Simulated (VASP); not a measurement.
Runs of VASP 6.6.1 on ScAl. The structure is cubic, space group Pm-3m (No. 221). The conventional cell has a = 3.370 Å, b = 3.370 Å, c = 3.370 Å, α = 90.00°, β = 90.00°, γ = 90.00°. Sc (site symmetry m-3m) is surrounded by 8 Al at 2.92 Å. Al (site symmetry m-3m) is surrounded by 8 Sc at 2.92 Å. The cell comes from a database or a generator and needn't be the stable form of this composition.

```csv
level,potentials or basis,gap on the mesh (eV),pressure (GPa),relaxed volume (Å³/atom)
AM05,"VASP PAW PBE potentials, release 64 (Sc_sv, Al)",none,0.0,18.76
BLYP,"VASP PAW PBE potentials, release 64 (Sc_sv, Al)",none,0.0,19.91
RPBE,"VASP PAW PBE potentials, release 64 (Sc_sv, Al)",none,0.0,19.84
LDA,"VASP PAW LDA potentials, release 64 (Sc_sv, Al)",none,0.0,(a)
optB88-vdW,"VASP PAW PBE potentials, release 64 (Sc_sv, Al)",none,-0.1,-
```

Alike in all rows: task relaxation of cell and atoms; no spin polarisation; cell relaxed; k mesh 8 × 8 × 8; cutoff (eV) 600; smearing fermi-dirac 0.05 eV.

Problem. Fill in the values left out.

Solution. (a) 18.14.

Caveats: the PAW data sets were made with another functional, which shifts forces and pressure a little (some runs); the relaxation stopped at its first step, so nothing moved (some runs).

A gap of «none» marks a metal or a gap under the smearing width.

Runs at the PBE level aren't shown here.

Wall times with 2 atoms in the input: LDA cell relaxation, 30 s; RPBE cell relaxation, 31 s; AM05 cell relaxation, 32 s; optB88-vdW cell relaxation, 38 s; BLYP cell relaxation, 47 s. They ran on one MPI rank of Intel Xeon Platinum 8488C (Sapphire Rapids). Launch command: `mpirun -np 1 vasp_std > vasp.out`. This isn't a like-for-like benchmark. The hosts were shared with other jobs.
